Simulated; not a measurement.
# CaCuSb (P6_3/mmc) under several functionals

Plane-wave DFT with scalar-relativistic PAW potentials. The same structure was relaxed (cell and atoms, symmetry kept) in separate runs at each level. No spin polarisation.

```csv
level,cutoff (eV),k mesh,V (Å³/atom),a (Å),c (Å),B0 (GPa)
PBE+D3(BJ),420,9×9×6,22.303,4.422,7.904,–
PBEsol,420,9×9×6,22.529,4.403,8.053,–
r2SCAN,500,9×9×6,23.363,4.432,8.240,53
```

**Question.** Where does PBE (420 eV, k mesh 9×9×6) fall?

**Answer.** V (Å³/atom) 23.735, a (Å) 4.469, c (Å) 8.232. Its volume is the largest of the set. The usual order of volumes, PBEsol < PBE, holds here (22.529, 23.735 Å³/atom). As a rule PBEsol, built on the gradient expansion of slowly varying densities, lies between LDA and PBE; PBE's stronger gradient term for exchange weakens bonds. Adding D3 to PBE changes the volume by -6.0 %; the term is attractive, so it pulls cells in. In metals the pairwise form ignores screening by the conduction electrons and often pulls in too far. r2SCAN lies 1.6 % under PBE in volume.

Run times: 8 of the runs behind this (inputs of 6 atoms) took 64 s to 2.1 min of wall time each (median 77 s), on one thread of Arm Neoverse V2 (where recorded). Some hosts were shared, so the times are rough. The program was a development build.
